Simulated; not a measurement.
# Ca2CuO3 (Immm): equation of state

One table from this session's results is given with a row withheld; the runs are named, their logs left out.

Computed with an electronic-structure code (DFT PBE, scalar-relativistic, plane waves, PAW, unless a step's input says otherwise).

Spin polarisation is switched off on purpose; where the compound carries moments, volume, stiffness and gap are then not the real material's.

### The starting structure

It takes space group Immm (No. 71, orthorhombic). Conventional cell: a = 3.290 Å, b = 3.830 Å, c = 12.171 Å, α = 90.00°, β = 90.00°, γ = 90.00°. Around Ca (site symmetry mm2) lie 7 O at 2.32 to 2.53 Å. Cu (site symmetry mmm) is surrounded by 4 O at 1.92 to 1.95 Å. O (site symmetry mm2) is surrounded by 1 Cu at 1.95 Å and 5 Ca at 2.32 to 2.53 Å. O (site symmetry mmm) has 2 Cu at 1.92 Å and 4 Ca at 2.45 Å as nearest neighbours.

Coordinates:

```cif
data_structure
_symmetry_space_group_name_H-M 'Immm'
_symmetry_Int_Tables_number 71
_cell_length_a 3.2897
_cell_length_b 3.8305
_cell_length_c 12.1710
_cell_angle_alpha 90.000
_cell_angle_beta 90.000
_cell_angle_gamma 90.000
_cell_volume 153.37
loop_
_atom_site_label
_atom_site_type_symbol
_atom_site_symmetry_multiplicity
_atom_site_Wyckoff_symbol
_atom_site_fract_x
_atom_site_fract_y
_atom_site_fract_z
_atom_site_occupancy
Ca1 Ca 4 j 0.50000 0.00000 0.85090 1
Cu1 Cu 2 d 0.00000 0.50000 0.00000 1
O1 O 4 j 0.50000 0.00000 0.66060 1
O2 O 2 a 0.00000 0.00000 0.00000 1
```

An earlier run at PBE left this cell at 12.781 Å³/atom and 0.00 GPa (12×12×12 mesh).

Volume factors to run: 0.980, 1.020, 0.960, 1.040.

The first run:

input.yaml

```yaml
crystal:
  lattice:
    - [-1.6338144899, 1.9023919965, 6.0446424082]
    - [1.6338144899, -1.9023919965, 6.0446424082]
    - [1.6338144899, 1.9023919965, -6.0446424082]
  atoms:
    - { symbol: Ca, position: [0.8509005387, 0.3509005387, 0.5] }
    - { symbol: Ca, position: [0.1490994613, 0.6490994613, 0.5] }
    - { symbol: Cu, position: [0.5, 0.0, 0.5] }
    - { symbol: O, position: [0.6606023149, 0.1606023149, 0.5] }
    - { symbol: O, position: [0.3393976851, 0.8393976851, 0.5] }
    - { symbol: O, position: [0.0, 0.0, 0.0] }
basis:
  ecutwfc: 420
  ecutrho_ratio: 4
kpoints:
  mp_grid: { grid: [12, 12, 12] }
hamiltonian:
  xc: pbe
scf:
  occupations: { method: gaussian, width: 0.05 }
output:
  forces: true
  stress: true
  eigenvalues: true
relax:
  f_tol: 0.01
  max_steps: 40
  cell: { stress_tol: 0.1, fix: [volume] }
```

The run is started by

```console
$ dft run input.yaml --threads 2 --pin off --max-ram 5120MiB --backend cpu --events-out ev --progress --plain --runs-dir out
```

Among the steps run: Volume × 0.980; Scaling the volume by 1.020; At 0.960 of the relaxed volume; Scaling the volume by 1.040.

One table of the session follows, with a row left open; its other results are not shown here.

It belongs to the step «The fit». 

| volume (Å³/atom) | energy (meV/atom) | pressure (GPa) |
| --- | --- | --- |
| 12.270 | 7.29 | 4.74 |
| 12.525 | ? | ? |
| 12.781 | 0.00 | 0.00 |
| 13.036 | 1.64 | -2.03 |
| 13.292 | 6.31 | -3.83 |

Estimate the missing values for volume (Å³/atom) = 12.525.

Worked estimate for «energy (meV/atom)». A straight line through the neighbours (12.270, 7.29) and (12.781, 0.00) gives 7.29 + (0.00 − 7.29) × (12.525 − 12.270) / (12.781 − 12.270) = 3.65; a parabola fitted to 3 rows on both sides gives 1.89.

**Answer.** energy (meV/atom): 1.76; pressure (GPa): 2.26. In «energy (meV/atom)» the line misses by +1.89 and the parabola by +0.13.

Time and hardware: 5 of the runs behind this (inputs of 6 atoms) took 1.8 to 2.3 min of wall time each (median 1.9 min), on 2 threads of Arm Neoverse V1. The hosts were shared, so the times are rough. The program was a development build.
